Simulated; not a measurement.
# TiAl$_{2}$: one input, then a changed one

The cell is the one relaxed in the Materials Project (mp-11809), not relaxed further here; entries there can be hypothetical.

First run: DFT, r2SCAN, all-electron PAW with datasets made for the crystal, scalar-relativistic.

Command: `dft run input.yaml --threads 2 --pin off --max-ram 6144MiB --backend cpu --events-out ev --progress --plain --runs-dir out` The run took 67 s on 2 threads of Arm Neoverse N1, on a shared host, peak memory 0.94 GiB.

```yaml
crystal:
  lattice:
    - [1.9554675547, -6.0377694237, 0.0]
    - [1.9554675547, 6.0377694237, 0.0]
    - [0.0, 0.0, 3.98894172]
  atoms:
    - { symbol: Ti, position: [0.84334424, 0.15665576, 0.0] }
    - { symbol: Ti, position: [0.15665576, 0.84334424, 0.0] }
    - { symbol: Al, position: [0.5, 0.5, 0.0] }
    - { symbol: Al, position: [0.0, 0.0, 0.5] }
    - { symbol: Al, position: [0.67234982, 0.32765018, 0.5] }
    - { symbol: Al, position: [0.32765018, 0.67234982, 0.5] }
kpoints:
  mp_grid: { grid: [8, 8, 7] }
  band_path:
    path:
      - [0.0, 0.0, 0.0]
      - [-0.5, 0.5, 0.0]
      - [-0.2762233511, 0.7237766489, 0.0]
      - [0.2762233511, 0.2762233511, 0.0]
      - [0.0, 0.0, 0.0]
      - [0.0, 0.0, 0.5]
      - [0.2762233511, 0.2762233511, 0.5]
      - [-0.2762233511, 0.7237766489, 0.5]
      - [-0.5, 0.5, 0.5]
    npoints: 8
scf:
  occupations: { method: fermi_dirac, width: 0.05 }
hamiltonian:
  xc: r2scan
  pseudopotentials: { kind: all_electron, datasets: crystal }
output:
  forces: true
  stress: true
  eigenvalues: true
  efg: { contact_densities: true }
```

Result: converged; pressure 0.13 GPa; largest force 0.035 eV/Å; no gap on the k mesh; 10 SCF iterations.

The input is then changed:

```diff
@@ -28,5 +28,5 @@
   occupations: { method: fermi_dirac, width: 0.05 }
 hamiltonian:
-  xc: r2scan
+  xc: rpbe
   pseudopotentials: { kind: all_electron, datasets: crystal }
 output:
```

Problem. What does the second run give?

Solution. It converged; pressure 4.32 GPa; largest force 0.036 eV/Å; no gap on the k mesh; 10 SCF iterations.
